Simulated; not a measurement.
## Property card for CdAg₃

These are results of an electronic-structure code, DFT r2SCAN, scalar-relativistic, plane waves, PAW, not measurements.

Cutoff 500 eV; k points 10×10×10 on the computed 4-atom cell (Γ-centred); Gaussian smearing, width 0.10 eV; no spin polarisation.

The structure is relaxed at this level of theory with its symmetry kept. Whether it is the stable form of this composition wasn't checked.

Space group Pm-3m (No. 221). a = 4.156 Å, b = 4.156 Å, c = 4.156 Å, α = 90.00°, β = 90.00°, γ = 90.00°
```tsv
atom	site	symmetry	x	y	z
Cd	1a	m-3m	0.0000	0.0000	0.0000
Ag	3c	4/mm.m	0.0000	0.5000	0.5000
```

(1) Formation energy from the elements' standard states (uncorrected)?

(2) Density of states at the Fermi level?

(3) Bulk modulus?

(4) Its pressure derivative?

(5) Bader charges (e)?

## Answers

(1) -0.053 eV/atom.

(2) 1.18 states/eV per cell.

(3) 96 GPa.

(4) 5.7.

(5) Cd (1 in the cell) 0.32, Ag (3 in the cell) -0.11.

Timing: 8 of the runs behind this took 9.2 to 42 s of wall time each (median 11 s), on one thread (processor not recorded). Among them: r2SCAN single point (5 runs), 9.2 to 35 s each; r2SCAN cell relaxation, 42 s. Each time covers all that its run computed. The program was a development build.
